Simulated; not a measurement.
Input and command of a calculation (plane waves; scalar-relativistic PAW potentials unless the input names others):

```yaml
crystal:
  lattice:
    - [2.8603720851, 1.6514365933, 2.3460535783]
    - [-2.8603720851, 1.6514365933, 2.3460535783]
    - [0.0, -6.6057463733, 4.6921071566]
  atoms:
    - { symbol: Ba, position: [-0.0051490731, -0.0051490731, 0.001038966] }
    - { symbol: Ba, position: [0.0105091093, 0.0105091093, 0.501641052] }
    - { symbol: Ti, position: [0.5132271399, 0.5132271399, 0.2563720956] }
    - { symbol: Ti, position: [0.5123713619, 0.5123713619, 0.7564271554] }
    - { symbol: O, position: [0.4907864045, 0.4907864045, 0.4913838556] }
    - { symbol: O, position: [0.4898590053, 0.4898590053, 0.9911914656] }
    - { symbol: O, position: [0.4894678053, 0.9820403835, 0.2449298785] }
    - { symbol: O, position: [0.4911776045, 0.9831102589, 0.7453928265] }
    - { symbol: O, position: [0.9820403835, 0.4894678053, 0.2449298785] }
    - { symbol: O, position: [0.9831102589, 0.4911776045, 0.7453928265] }
basis:
  ecutwfc: 420
kpoints:
  mp_grid: { grid: [6, 5, 5] }
hamiltonian:
  xc: pbe
  hubbard: { sites: [{ species: Ti, l: d, u_eff: 4.0 }] }
scf:
  occupations: { method: gaussian, width: 0.05 }
  max_iter: 100
output:
  forces: true
  eigenvalues: true
  stress: true
```

```bash
dft run input.yaml --threads 2 --pin off --max-ram 5120MiB --backend cpu --events-out ev --progress --plain --runs-dir out
```

Abridged log:
```
Warning: crystal.symmetry: narrowed to the stabiliser of the k-point mesh — unitary ops 2 → 1; excluded 1 operation that carries a point of the 6×5×5 mesh (shift [0, 0, 0]) off the mesh (the run samples exactly the mesh kpoints.mp_grid names, as under crystal.symmetry.detect: false, and its converged state has the mesh's symmetry, not the crystal's; ε∞, the Born charges and the force constants of a linear response (`dielectric:` by the response, `phonons.method: dfpt`) are averaged over those of the crystal's operations that the state keeps within a tolerance, where `mesh_tensors`, `unaveraged ...
Basis set: ecut = 420 eV, 2587 PW (Γ), exchange–correlation on 60×60×120 points (8 copies of the dense FFT grid, shifted against one another)
Bands: 50, of which v1, the nominal top of the filled ones, is band 40 counted from 1 (39 counted from 0)
Symmetry: 1 space group operations
k-points: 76 of 150 (time reversal used)
SCF iter   1: F=—  HF=-20313.651194 eV  |F-HF|=—  |Δ(HF+E_count)|=         —  Δρ=5.88e-2  dr2=6.62e0  ethr=3.10e-3  ⟨swp⟩=8.8  Hψ=17916  notcnv=0
SCF iter   2: F=—  HF=-20312.415817 eV  |F-HF|=—  |Δ(HF+E_count)|=    1.24e0  Δρ=3.16e-2  dr2=1.25e0  ethr=3.10e-3  ⟨swp⟩=3.3  Hψ=8801  notcnv=0  defer=273
SCF iter   3: F=—  HF=-20312.279643 eV  |F-HF|=—  |Δ(HF+E_count)|=   1.36e-1  Δρ=1.51e-2  dr2=3.92e-1  ethr=1.57e-3  ⟨swp⟩=2.3  Hψ=5553  notcnv=0  defer=273
SCF iter   4: F=—  HF=-20312.250680 eV  |F-HF|=—  |Δ(HF+E_count)|=   2.90e-2  Δρ=7.12e-3  dr2=6.26e-2  ethr=4.90e-4  ⟨swp⟩=3.0  Hψ=6523  notcnv=0  defer=273
SCF iter   5: F=—  HF=-20312.251251 eV  |F-HF|=—  |Δ(HF+E_count)|=   5.71e-4  Δρ=1.65e-3  dr2=3.43e-3  ethr=7.82e-5  ⟨swp⟩=3.5  Hψ=6796  notcnv=0  defer=182
SCF iter   6: F=—  HF=-20312.252681 eV  |F-HF|=—  |Δ(HF+E_count)|=   1.43e-3  Δρ=4.15e-4  dr2=1.91e-4  ethr=4.28e-6  ⟨swp⟩=2.0  Hψ=6392  notcnv=0  defer=182
SCF iter   7: F=—  HF=-20312.252824 eV  |F-HF|=—  |Δ(HF+E_count)|=   1.44e-4  Δρ=3.02e-4  dr2=1.14e-4  ethr=2.39e-7  ⟨swp⟩=2.0  Hψ=5995  notcnv=0  defer=182
SCF iter   8: F=—  HF=-20312.252808 eV  |F-HF|=—  |Δ(HF+E_count)|=   1.60e-5  Δρ=4.72e-5  dr2=2.33e-6  ethr=1.43e-7  ⟨swp⟩=2.0  Hψ=5095  notcnv=0  defer=182
SCF iter   9: F=—  HF=-20312.252811 eV  |F-HF|=—  |Δ(HF+E_count)|=   2.96e-6  Δρ=3.43e-5  dr2=1.62e-6  ethr=2.92e-9  ⟨swp⟩=2.0  Hψ=6625  notcnv=0  defer=182
SCF iter  10: F=-20312.252811 eV  HF=-20312.252811 eV  |F-HF|=1.95e-8  |Δ(HF+E_count)|=   1.41e-7  Δρ=8.10e-6  dr2=9.29e-8  ethr=1.25e-10  ⟨swp⟩=13.9  Hψ=21078  notcnv=0
SCF 1 converged in 10 iterations: F = -20312.252811 eV  dr2 = 9.29e-8
SCF converged after 10 iterations
Free energy (F): -20312.252811 eV
Harris-Foulkes:  -20312.252811 eV  (|F-HF|=1.95e-8)
Internal energy: -20312.252811 eV  (E = F + TS)
E sigma→0 (E₀):  -20312.252811 eV
Fermi energy:    11.245969 eV
--- Forces (eV/Å), atoms counted from 1 ---
  atom   1  Ba     0.00010397     0.11668873     0.18691978
  atom   2  Ba     0.00009979    -0.11897197    -0.18979369
  atom   3  Ti     0.00202627    -0.00514850    -0.00179936
  atom   4  Ti     0.00203260     0.00013726     0.00470282
  atom   5  O     -0.00003834     0.00260292     0.00137935
  atom   6  O     -0.00003388     0.00303620     0.00360457
  atom   7  O     -0.00086261     0.00135061     0.00015278
  atom   8  O     -0.00206228     0.00063463    -0.00496633
  atom   9  O     -0.00121217     0.00025464     0.00235893
  atom  10  O     -0.00005335    -0.00059050    -0.00262899
--- Stress (GPa, compression-positive) ---
        0.005669      -0.000553      -0.000016
       -0.000553       0.069700       0.018986
       -0.000016       0.018986       0.088548
  P = ⅓ Tr σ = 0.0546 GPa (0.546 kbar)
Occupation matrices written to <dir>
```

One setting here is unusual or wrong in general: a mesh that breaks the symmetry (kpoints.mp_grid.grid: [6, 6, 4] → [6, 5, 5]). For this cell it did little harm to the result: the run converged in 10 SCF iterations (reference: 10) with an energy at zero smearing 0.05 meV/atom above the reference's, pressure 0.05 GPa, largest force 0.224 eV/Å, gap on the mesh 2.66 eV. The program drops the symmetry operations that the mesh breaks, which leaves more k-points to solve, 76 here. A reference run from the same start on usual settings converged with pressure 0.05 GPa, largest force 0.224 eV/Å, gap on the mesh 2.64 eV.

It took 50 s on 2 threads of Arm Neoverse V1, on a shared host, peak memory 0.87 GiB.